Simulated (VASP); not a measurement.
# InAs (Imm2) in VASP: band structure with PBEsol

Aim: the band structure of InAs with PBEsol.

All numbers are computed with VASP 6.6.1; they aren't measurements. Logs are shortened: lines on timing, memory, paths and dates and some standing lists are left out, and cuts for length are marked.

## 1. The crystal as given

Symmetry: Imm2, No. 44, orthorhombic system. The conventional cell has a = 4.296 Å, b = 4.324 Å, c = 6.115 Å, α = 90.00°, β = 90.00°, γ = 90.00°. Around In (site symmetry mm2) lie 4 As at 2.64 Å. As (site symmetry mm2) is surrounded by 4 In at 2.64 Å.

## 2. Band structure, PBEsol

File INCAR:

```
SYSTEM = InAs
PREC     = Accurate       ! precision mode
ENCUT    = 520            ! plane-wave cutoff, eV
EDIFF    = 1E-6           ! SCF threshold, eV
ISMEAR   = 0              ! smearing method
SIGMA    = 0.03           ! smearing width, eV
LREAL    = .False.        ! projectors in reciprocal space
LASPH    = .True.         ! aspherical terms in the spheres
NELM     = 80             ! most SCF steps
ALGO     = Fast           ! electronic algorithm
ISIF     = 2              ! what is computed and relaxed
LWAVE    = .False.        ! write WAVECAR
LCHARG   = .False.        ! write CHGCAR
GGA      = PS             ! functional
NBANDS   = 16             ! bands
ICORELEVEL= 1
```

File KPOINTS:

```
regular mesh
0
Gamma
  16 16 16
  0 0 0
```

File POSCAR:

```
InAs                                    
1.0
    4.3238137200      0.0000000000      0.0000000000
    0.0000000000      6.1147960000      0.0000000000
    2.1619068600     -3.0573980000      2.1481867663
  In              As            
     1     1
Direct
     0.0000000000000000    0.0004770217676881    0.0000000000000000
     0.5000000000000000    0.2495229782323119    0.0000000000000000
```

File KPOINTS_OPT:

```
explicit points
196
Reciprocal
 0.0000000000  0.0000000000  0.0000000000 1
 0.0000000000  0.0000000000  0.0266332572 1
 0.0000000000  0.0000000000  0.0532665144 1
 0.0000000000  0.0000000000  0.0798997716 1
 0.0000000000  0.0000000000  0.1065330289 1
 0.0000000000  0.0000000000  0.1331662861 1
[... 188 lines left out ...]
 0.0000000000 -1.0000000000  0.5000000000 1
 0.0000000000  0.0000000000  0.0000000000 1
```

Potentials or basis: VASP PAW PBE potentials, release 64 (In_d, As).

The run is started by

```
> cat potpaw_PBE.64/In_d/POTCAR potpaw_PBE.64/As/POTCAR > POTCAR
> mpirun -np 1 vasp_std > vasp.out
```

OUTCAR:

```text
SYSTEM = InAs
   PREC = Accurate
   ENCUT = 520
   EDIFF = 1E-6
   ISMEAR = 0
   LREAL = .False.
   LASPH = .True.
   NELM = 80
   ISIF = 2
   GGA = PS

 ion  position               nearest neighbor table
   1  0.000  0.000  0.000-   2 2.64   2 2.64   2 2.64   2 2.64
   2  0.500  0.250  0.000-   1 2.64   1 2.64   1 2.64   1 2.64

  LATTYP: Found a body centered orthorhombic cell.
 ALAT       =     4.2963735326
 B/A-ratio  =     1.0063868254
 C/A-ratio  =     1.4232458965

  Lattice vectors:

 A1 = (   2.1619068600,   3.0573980000,  -2.1481867663)
 A2 = (  -2.1619068600,   3.0573980000,   2.1481867663)
 A3 = (   2.1619068600,  -3.0573980000,   2.1481867663)

Analysis of symmetry for initial positions (statically):
=====================================================================
 Subroutine PRICEL returns:
 Original cell was already a primitive cell.

 Routine SETGRP: Setting up the symmetry group for a
 body centered orthorhombic supercell.

 Subroutine GETGRP returns: Found  4 space group operations
 (whereof  4 operations were pure point group operations)
 out of a pool of  8 trial point group operations.

The static configuration has the point symmetry C_2v.

Analysis of symmetry for dynamics (positions and initial velocities):
=====================================================================
 Subroutine PRICEL returns:
 Original cell was already a primitive cell.

 Routine SETGRP: Setting up the symmetry group for a
 body centered orthorhombic supercell.

 Subroutine GETGRP returns: Found  4 space group operations
 (whereof  4 operations were pure point group operations)
 out of a pool of  8 trial point group operations.

The dynamic configuration has the point symmetry C_2v.

 Subroutine INISYM returns: Found  4 space group operations
 (whereof  4 operations are pure point group operations),
 and found     1 'primitive' translations

----------------------------------------------------------------------------------------

                                     Primitive cell

  volume of cell :      56.7964

  direct lattice vectors                    reciprocal lattice vectors
     4.323813720  0.000000000  0.000000000     0.231277309  0.000000000 -0.232754436
     0.000000000  6.114796000  0.000000000     0.000000000  0.163537753  0.232754436
     2.161906860 -3.057398000  2.148186766     0.000000000  0.000000000  0.465508873

  length of vectors
     4.323813720  6.114796000  4.316970024     0.328121656  0.284463046  0.465508873

  position of ions in fractional coordinates (direct lattice)
     0.000000000  0.000477022  0.000000000
     0.500000000  0.249522978  0.000000000

  ion indices of the primitive-cell ions
   primitive index   ion index
                 1           1
                 2           2

----------------------------------------------------------------------------------------

 KPOINTS: regular mesh

Automatic generation of k-mesh.
 Grid dimensions read from file:
 generate k-points for:   16   16   16

 Generating k-lattice:

  Cartesian coordinates                     Fractional coordinates (reciprocal lattice)
     0.014454832  0.000000000 -0.014547152     0.062500000  0.000000000  0.000000000
     0.000000000  0.010221110  0.014547152     0.000000000  0.062500000  0.000000000
     0.000000000  0.000000000  0.029094305     0.000000000  0.000000000  0.062500000

  Length of vectors
     0.020507603  0.017778940  0.029094305

  Shift w.r.t. Gamma in fractional coordinates (k-lattice)
     0.000000000  0.000000000  0.000000000

 Subroutine IBZKPT returns following result:
 ===========================================

 Found    621 irreducible k-points:

 Following reciprocal coordinates:
            Coordinates               Weight
  0.000000  0.000000  0.000000      1.000000
  0.062500  0.000000  0.000000      4.000000
  0.125000  0.000000  0.000000      4.000000
  0.187500  0.000000  0.000000      4.000000
  0.250000  0.000000  0.000000      4.000000
  0.312500  0.000000  0.000000      4.000000
[... 16 lines left out ...]
 -0.187500  0.062500 -0.000000      8.000000
 -0.125000  0.062500  0.000000      8.000000
 [... further k-points ...]
   k-points           NKPTS =    621   k-points in BZ     NKDIM =    621   number of bands    NBANDS=     16
   number of dos      NEDOS =    301   number of ions     NIONS =      2
   total plane-waves  NPLWV =  49152
   dimension x,y,z NGX =    32 NGY =   48 NGZ =   32
   dimension x,y,z NGXF=    64 NGYF=   96 NGZF=   64
   ions per type =               1   1
   NGX,Y,Z   is equivalent  to a cutoff of  12.30, 13.05, 12.32 a.u.
   NGXF,Y,Z  is equivalent  to a cutoff of  24.61, 26.10, 24.65 a.u.
 SYSTEM =  InAs
   PREC   = accura    normal or accurate (medium, high low for compatibility)
   ISTART =      0    job   : 0-new  1-cont  2-samecut
   ICHARG =      2    charge: 1-file 2-atom 10-const
   ISPIN  =      1    spin polarized calculation?
   LNONCOLLINEAR =      F non collinear calculations
   LSORBIT =      F    spin-orbit coupling
   LASPH  =      T    aspherical Exc in radial PAW
   ENCUT  =  520.0 eV  38.22 Ry    6.18 a.u.   8.04 11.37  8.03*2*pi/ulx,y,z
   NELM   =     80;   NELMIN=  2; NELMDL= -5     # of ELM steps
   EDIFF  = 0.1E-05   stopping-criterion for ELM
   LREAL  =      F    real-space projection
   EDIFFG = 0.1E-04   stopping-criterion for IOM
   NSW    =      0    number of steps for IOM
   IBRION =     -1    ionic relax: 0-MD 1-quasi-New 2-CG
   NFREE  =      0    steps in history (QN), initial steepest desc. (CG)
   ISIF   =      2    stress and relaxation
   ISYM   =      2    0-nonsym 1-usesym 2-fastsym
   POTIM  = 0.5000    time-step for ionic-motion
   TEBEG  =    0.0;   TEEND  =   0.0 temperature during run
   PSTRESS=    0.0 pullay stress
   NELECT =      18.0000    total number of electrons
   NUPDOWN=      -1.0000    fix difference up-down
   EMIN   =  10.00;   EMAX   =-10.00  energy-range for DOS
   EFERMI =   0.00;   METHOD = LEGACY
   ISMEAR =     0;   SIGMA  =   0.03  broadening in eV -4-tet -1-fermi 0-gaus
   EFERMI_NEDOS =   21; number of points for ismear=-14 and -15
   IALGO  =     68    algorithm
   IMIX   =      4    mixing-type and parameters
     AMIX     =   0.40;   BMIX     =  1.00
     AMIX_MAG =   1.60;   BMIX_MAG =  1.00
  volume/ion in A,a.u.               =      28.40       191.64
  Fermi-wavevector in a.u.,A,eV,Ry     =   1.116157  2.109231 16.950230  1.245807
  Thomas-Fermi vector in A             =   2.252768
   LORBIT       =      0    0 simple, 1 ext, 2 COOP (PROOUT), +10 PAW based schemes
   GGA     = PS    functional components
   LHFCALC =     F    Hartree Fock is set to
   AEXX    =    0.0000 exact exchange contribution
   IVDW    =     0    specifies the selected vdW correction
   LEPSILON=     F    determine dielectric tensor
   LRPA    =     F    only Hartree local field effects (RPA)
 non-spin polarized calculation
 RMM-DIIS sequential band-by-band and
 Gauss-broadening in eV      SIGMA  =   0.03
  energy-cutoff  :      520.00
  volume of cell :       56.80
 maximum number of plane-waves:      1549
   NGX = 17   NGY = 23   NGZ = 17

 number of electron      17.9999996 magnetization

 Free energy of the ion-electron system (eV)
  ---------------------------------------------------
  ext. energy  EPLUGINS =         0.00000000
  ---------------------------------------------------
  free energy    TOTEN  =        -8.49042201 eV

  energy without entropy =       -8.49041115  energy(sigma->0) =       -8.49041658

 the core state eigenenergies are
   1-  1s -27739.4069  2s  -4145.9236  2p  -3719.9060  3s   -779.8386  3p   -640.3932
       3d   -424.0665  4s   -111.0912  4p    -69.5602
   2-  1s -11707.7370  2s  -1476.3083  2p  -1293.1364  3s   -180.2411  3p   -123.6197
       3d    -30.6429

 E-fermi :   4.1189     XC(G=0):  -9.1667

 val. band max:        4.0931062910   @ k =   0.0000   0.0000   0.0000
 cond. band min:       4.1280098373   @ k =   0.0000   0.0000   0.0000
 fundamental gap:      0.0349035463
 Fermi energy:         4.1188931413

 k-point     1 :       0.0000    0.0000    0.0000
  band No.  band energies     occupation
      1     -10.1760      2.00000
      2     -10.1751      2.00000
      3     -10.1746      2.00000
      4     -10.0584      2.00000
      5     -10.0580      2.00000
      6      -7.6145      2.00000
[... 8 lines left out ...]
     15      13.6711      0.00000
     16      13.7252      0.00000

 k-point     2 :       0.0625    0.0000    0.0000
  band No.  band energies     occupation
      1     -10.1830      2.00000
      2     -10.1732      2.00000
      3     -10.1721      2.00000
      4     -10.0594      2.00000
      5     -10.0573      2.00000
      6      -7.5620      2.00000
[... 8 lines left out ...]
     15      12.7933      0.00000
     16      13.7266      0.00000

 k-point     3 :       0.1250    0.0000    0.0000
  band No.  band energies     occupation
      1     -10.2051      2.00000
      2     -10.1653      2.00000
      3     -10.1644      2.00000
      4     -10.0626      2.00000
      5     -10.0550      2.00000
      6      -7.4078      2.00000
[... 8 lines left out ...]
     15      12.5673      0.00000
     16      13.8529      0.00000

 k-point     4 :       0.1875    0.0000    0.0000
  band No.  band energies     occupation
      1     -10.2358      2.00000
      2     -10.1533      2.00000
      3     -10.1525      2.00000
      4     -10.0678      2.00000
      5     -10.0516      2.00000
      6      -7.1623      2.00000
[... 8 lines left out ...]
     15      13.6526      0.00000
     16      14.0614      0.00000
[... 155 lines left out ...]
      1     -10.2205      2.00000
      2     -10.1600      2.00000
      3     -10.1589      2.00000
      4     -10.0645      2.00000
      5     -10.0536      2.00000
      6      -7.2728      2.00000
[... 8 lines left out ...]
     15      13.1255      0.00000
     16      13.7045      0.00000

 k-point    14 :       0.2500    0.0625    0.0000
  band No.  band energies     occupation
      1     -10.2525      2.00000
      2     -10.1470      2.00000
      3     -10.1460      2.00000
      4     -10.0704      2.00000
      5     -10.0498      2.00000
      6      -6.9902      2.00000
[... 8 lines left out ...]
     15      14.0719      0.00000
     16      14.1978      0.00000

 k-point    15 :       0.3125    0.0625    0.0000
  band No.  band energies     occupation
      1     -10.2845      2.00000
      2     -10.1325      2.00000
      3     -10.1316      2.00000
      4     -10.0773      2.00000
      5     -10.0457      2.00000
      6      -6.6459      2.00000
[... 8 lines left out ...]
     15      14.4953      0.00000
     16      15.2593      0.00000

 k-point    16 :       0.3750    0.0625    0.0000
  band No.  band energies     occupation

------------------------ aborting loop because EDIFF is reached ----------------------------------------

  FORCE on cell =-STRESS in cart. coord.  units (eV):
  Direction    XX          YY          ZZ          XY          YZ          ZX
  --------------------------------------------------------------------------------------
  -------------------------------------------------------------------------------------
  Total       -0.1819264     -0.1362079     -0.0129253      0.0000000      0.0000000      0.0000000
  in kB       -5.1319857     -3.8423047     -0.3646117      0.0000000      0.0000000      0.0000000
  external PRESSURE =      -3.1129674 kB  Pullay stress =       0.0000000 kB

 VOLUME and BASIS-vectors are now :
 -----------------------------------------------------------------------------
  energy-cutoff  :      520.00
  volume of cell :       56.80
      direct lattice vectors                 reciprocal lattice vectors
     4.323813720  0.000000000  0.000000000     0.231277309  0.000000000 -0.232754436
     0.000000000  6.114796000  0.000000000     0.000000000  0.163537753  0.232754436
     2.161906860 -3.057398000  2.148186766     0.000000000  0.000000000  0.465508873

 POSITION                                       TOTAL-FORCE (eV/Angst)
 -----------------------------------------------------------------------------------
      0.00000      0.00292      0.00000         0.000000      0.004758      0.000000
      2.16191      1.52578      0.00000         0.000000     -0.004758      0.000000
 -----------------------------------------------------------------------------------
    total drift:                               -0.000000      0.000049      0.000001

  FREE ENERGIE OF THE ION-ELECTRON SYSTEM (eV)
  ---------------------------------------------------
  free  energy   TOTEN  =        -8.4904220057 eV

  energy  without entropy=       -8.4904111466  energy(sigma->0) =       -8.49041658
```

Wall time 14 min (1 thread of Intel Xeon Platinum 8175M at 2.50GHz (Skylake/Cascade Lake), shared host); peak memory 0.97 GiB.

What came out:

- Free energy: -8.4904 eV
- Pressure: -0.3 GPa
- Largest force: 0.005 eV/Å
- Band gap along the path: none (metal or under the smearing width)

Forces in eV/Å, atoms in the order of the input:
```
In   0.000  0.005  0.000
As   0.000 -0.005  0.000
```

Levels at the corners of the path, in eV from the Fermi level:
| point | band 7 | band 8 | band 9 | band 10 | band 11 | band 12 |
| --- | --- | --- | --- | --- | --- | --- |
| Γ | -0.44 | -0.03 | -0.03 | 0.01 | 3.80 | 3.83 |
| X | -5.65 | -3.20 | -1.91 | 2.00 | 4.26 | 7.07 |
| X | -5.65 | -3.20 | -1.91 | 2.00 | 4.26 | 7.07 |
| L | -5.65 | -2.89 | -2.81 | 4.04 | 4.19 | 4.85 |
| L | -5.65 | -2.89 | -2.81 | 4.04 | 4.19 | 4.85 |
| T | -5.78 | -2.28 | -2.28 | 1.46 | 1.95 | 8.87 |
| T | -5.78 | -2.28 | -2.28 | 1.46 | 1.95 | 8.87 |
| W | -5.64 | -2.89 | -2.81 | 4.03 | 4.17 | 4.81 |
| W | -5.64 | -2.89 | -2.81 | 4.03 | 4.17 | 4.81 |
| R | -5.69 | -0.99 | -0.98 | 0.78 | 4.57 | 4.58 |
| R | -5.69 | -0.99 | -0.98 | 0.78 | 4.57 | 4.58 |
| X1 | -5.65 | -3.20 | -1.91 | 2.00 | 4.26 | 7.07 |
| X1 | -5.65 | -3.20 | -1.91 | 2.00 | 4.26 | 7.07 |
| Z | -5.79 | -2.29 | -2.23 | 1.47 | 1.98 | 8.87 |
| Z | -5.79 | -2.29 | -2.23 | 1.47 | 1.98 | 8.87 |
| Γ | -0.44 | -0.03 | -0.03 | 0.01 | 3.80 | 3.83 |
| Γ | -0.44 | -0.03 | -0.03 | 0.01 | 3.80 | 3.83 |
| Y | -5.66 | -3.21 | -1.87 | 2.07 | 4.09 | 7.11 |
| Y | -5.66 | -3.21 | -1.87 | 2.07 | 4.09 | 7.11 |
| S | -5.70 | -0.98 | -0.94 | 0.83 | 4.59 | 4.62 |
| S | -5.70 | -0.98 | -0.94 | 0.83 | 4.59 | 4.62 |
| W | -5.64 | -2.89 | -2.81 | 4.03 | 4.17 | 4.81 |
| L1 | -5.65 | -2.89 | -2.81 | 4.04 | 4.19 | 4.85 |
| Y | -5.66 | -3.21 | -1.87 | 2.07 | 4.09 | 7.11 |
| Y1 | -5.66 | -3.21 | -1.87 | 2.07 | 4.09 | 7.11 |
| Z | -5.79 | -2.29 | -2.23 | 1.47 | 1.98 | 8.87 |

Core levels (eV, on the scale of the bands):
```
atom                                                                                     levels
1 In  1s -27739.4, 2s -4145.9, 2p -3719.9, 3s -779.8, 3p -640.4, 3d -424.1, 4s -111.1, 4p -69.6
2 As                        1s -11707.7, 2s -1476.3, 2p -1293.1, 3s -180.2, 3p -123.6, 3d -30.6
```

Caveat: the PAW data sets were made with another functional, which shifts forces and pressure a little; spin-orbit coupling is left out, which moves the levels of the heavy elements.
